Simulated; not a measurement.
A run of the program:

Contents of input.yaml:

```yaml
crystal:
  lattice:
    - [3.950839, 0.0, 0.0]
    - [0.0, 3.950839, 0.0]
    - [0.0, 0.0, 3.950839]
  atoms:
    - { symbol: Mg, position: [0.5, 0.5, 0.5] }
    - { symbol: Na, position: [0.0, 0.0, 0.0] }
    - { symbol: F, position: [0.0, 0.5, 0.5] }
    - { symbol: F, position: [0.5, 0.0, 0.5] }
    - { symbol: F, position: [0.5, 0.5, 0.0] }
hamiltonian:
  xc: pbesol
  pseudopotentials: { kind: paw }
kpoints:
  mp_grid: { grid: [7, 7, 7] }
scf:
  occupations: { method: fermi_dirac, width: 0.05 }
output:
  forces: true
  stress: true
  eigenvalues: true
  write_density: true
  write_potential: true
  elf: true
  volumetric_format: npy
relax:
  f_tol: 0.01
  max_steps: 40
  cell: { stress_tol: 0.05 }
```

Potentials or basis: built-in PAW.

Command:

```bash
$ dft run input.yaml --threads 2 --pin off --max-ram 5632MiB --backend cpu --events-out ev --progress --plain --runs-dir out
```

Hardware: 2 threads of Intel(R) Xeon(R) Platinum 8375C CPU @ 2.90GHz (Ice Lake) (shared host).

Problem. How long does it take, and how much memory?

Solution. Wall time 6.9 s on 2 threads of Intel(R) Xeon(R) Platinum 8375C CPU @ 2.90GHz (Ice Lake) (shared host), peak memory 0.41 GiB. Counts: scf iterations 35, plane waves 1189, k points 20, bands 25, ion steps 6.
